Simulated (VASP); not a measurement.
**MoSe2: relaxation of cell and atoms with PBE+D3(BJ)**

Slab: MoSe2, a slab with vacuum.

```
CELL_PARAMETERS angstrom
3.28800 0.00000 0.00000
-1.64400 2.84749 0.00000
0.00000 0.00000 27.67500
ATOMIC_POSITIONS crystal
Se 0.33333 0.66667 0.32520
Se 0.33333 0.66667 0.44173
Se 0.66667 0.33333 0.55827
Se 0.66667 0.33333 0.67480
Mo 0.66667 0.33333 0.38347
Mo 0.33333 0.66667 0.61653
```

```yaml
Program: VASP 6.6.1
Task: relaxation of cell and atoms
Functional: PBE
Dispersion: D3(BJ)
Potentials_or_basis: VASP PAW PBE potentials, release 64 (Se, Mo_sv)
Cutoff: 600 eV
k_mesh: 12 × 12 × 1
Occupations: gaussian, width 0.03 eV
Spin: no spin polarisation
Further_INCAR_settings: ALGO = Normal; EDIFF = 1e-06; IBRION = 2; EDIFFG = -0.01; NSW = 90; ISIF = 3
```

```json
{
  "Relaxed volume": "42.99 Å³/atom",
  "Relaxed cell": "a = 3.280 Å, b = 3.280 Å, c = 27.675 Å, α = 90.00°, β = 90.00°, γ = 120.00°",
  "Space group after relaxing (to 0.05 Å)": "P-3m1 (No. 164)",
  "Energy gained by relaxing": "23.3 meV/atom",
  "Ionic steps": "21",
  "Largest force after relaxing": "0.010 eV/Å",
  "Band gap on the k mesh": "1.12 eV, indirect (least direct gap 1.51 eV)",
  "Dispersion energy per atom": "-0.410 eV"
}
```

Forces in eV/Å, atoms in the order of the input:
```
Se   0.000  0.000 -0.010
Se   0.000  0.000  0.001
Se   0.000  0.000 -0.001
Se   0.000  0.000  0.010
Mo   0.000  0.000  0.007
Mo   0.000  0.000 -0.007
```

Step by step:
| step | energy change (eV) | largest force (eV/Å) | pressure (GPa) | volume (Å³) |
| --- | --- | --- | --- | --- |
| 1 | 0.0000 | 1.1595 | 2.31 | 259.11 |
| 2 | -0.0679 | 0.2128 | -1.78 | 268.48 |
| 3 | -0.1002 | 0.2834 | -0.39 | 264.97 |
| 4 | -0.1345 | 0.1062 | -0.15 | 260.11 |
| 5 | -0.1387 | 0.0209 | -0.01 | 257.73 |
| 6 | -0.1386 | 0.0265 | -0.02 | 257.87 |
| 7 | -0.1387 | 0.0135 | -0.08 | 258.00 |
| 8 | -0.1387 | 0.0163 | -0.07 | 258.01 |
| 9 | -0.1388 | 0.0167 | -0.08 | 257.93 |
| 10 | -0.1389 | 0.0187 | -0.05 | 257.67 |
| 11 | -0.1388 | 0.0222 | 0.01 | 257.15 |
| 12 | -0.1389 | 0.0199 | -0.03 | 257.52 |
| 13 | -0.1389 | 0.0212 | -0.04 | 257.53 |
| 14 | -0.1390 | 0.0264 | -0.04 | 257.55 |
| 15 | -0.1391 | 0.0374 | -0.07 | 257.60 |
| 16 | -0.1392 | 0.0579 | -0.10 | 257.70 |
| 17 | -0.1393 | 0.0503 | -0.09 | 257.70 |
| 18 | -0.1395 | 0.0290 | -0.04 | 257.68 |
| 19 | -0.1397 | 0.0275 | 0.03 | 257.65 |
| 20 | -0.1398 | 0.0110 | 0.01 | 257.88 |
| 21 | -0.1398 | 0.0097 | 0.01 | 257.93 |

Final structure:
```
Se Mo
1.0
     3.28049    0.00000    0.00000
    -1.64025    2.84099    0.00000
     0.00000    0.00000   27.67500
Se Mo
4 2
Direct
  0.33333 0.66667 0.32417
  0.33333 0.66667 0.44531
  0.66667 0.33333 0.55469
  0.66667 0.33333 0.67583
  0.66667 0.33333 0.38474
  0.33333 0.66667 0.61526
```

Levels at points of the mesh, in eV from the valence-band top:
```
           k point  band 22  band 23  band 24  band 25  band 26  band 27  band 28  band 29  band 30  band 31
(0.00, 0.00, 0.00)    -1.36    -1.33    -1.33    -0.77     0.00     2.63     2.63     2.69     2.69     2.85
(0.50, 0.00, 0.00)    -2.15    -1.02    -0.97    -0.94    -0.78     1.72     1.74     2.04     2.23     3.03
```

Wall time 7.4 min on 4 MPI ranks on Intel(R) Xeon(R) 6975P-C (Granite Rapids), on a shared host, peak memory 0.56 GiB a rank.
